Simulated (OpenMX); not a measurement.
AlCu:

```xyz
10
Lattice="4.0557 0.0000 0.0000 2.0103 5.9867 0.0000 2.0213 2.0893 5.6169" Properties=species:S:1:pos:R:3 pbc="T T T"
Cu    2.0201    2.5200    3.1139
Cu    6.0673    5.5560    2.5030
Cu    4.0443    6.0539    4.0676
Cu    4.0430    2.0221    1.5493
Cu    0.0000    0.0000    0.0000
Al    2.0248    0.5375    1.3447
Al    6.0626    7.5385    4.2721
Al    2.0167    3.5442    0.8449
Al    6.0707    4.5318    4.7720
Al    4.0437    4.0380    2.8084
```

The cell comes from a database or a generator and needn't be the stable form of this composition.

- Program: OpenMX 3.8.5
- Task: single point
- Functional: PBE
- Potentials or basis: OpenMX 2013 PBE set, Cu6.0H-s3p2d2, Al7.0-s2p2d1, grid cutoff 500 Ry
- k mesh: 7 × 5 × 5
- Occupations: fermi-dirac, width 0.05 eV
- Spin: no spin polarisation

On this cell: pressure 5.3 GPa; largest force 0.146 eV/Å; band gap on the k mesh none (metal or under the smearing width).

The same run follows on a disturbed copy (atoms moved at random, drawn with an rms of 0.05 Å):

```xyz
10
Lattice="4.0557 0.0000 0.0000 2.0103 5.9867 0.0000 2.0213 2.0893 5.6169" Properties=species:S:1:pos:R:3 pbc="T T T"
Cu    1.9825    2.5112    3.1718
Cu    6.0539    5.5703    2.5100
Cu    4.0265    6.0644    4.0362
Cu    4.0464    2.0064    1.5459
Cu   -0.0396   -0.0161   -0.0206
Al    2.0342    0.5693    1.3328
Al    6.0302    7.5828    4.2766
Al    2.0398    3.5320    0.8582
Al    6.0491    4.5480    4.7515
Al    4.0859    4.0975    2.8061
```

Question: What does the disturbed cell give?

Answer: The energy (extrapolated to zero smearing) moves by +8.3 meV/atom; pressure 5.7 GPa; largest force 0.936 eV/Å; band gap on the k mesh none (metal or under the smearing width).

Forces on the atoms (eV/Å):
```
Cu   0.216  0.124 -0.621
Cu   0.268  0.221 -0.170
Cu  -0.078  0.365  0.309
Cu   0.092  0.265  0.159
Cu   0.133  0.089  0.422
Al  -0.299 -0.128 -0.128
Al   0.005 -0.132  0.095
Al  -0.029  0.011 -0.168
Al   0.159 -0.007  0.359
Al  -0.459 -0.759 -0.299
```

The forces don't sum to zero, so they hold noise of the program's grid.

Caveats: the basis of atomic orbitals isn't converged, which shifts pressures, moduli and gaps.

Two timed runs behind this (PBE single point; inputs of 10 atoms) needed 13 min of wall time each, on one thread of Intel Xeon Platinum 8488C (Sapphire Rapids). Launch command: `openmx AlCu.dat -nt 1 > AlCu.std`. The hosts were shared with other jobs.
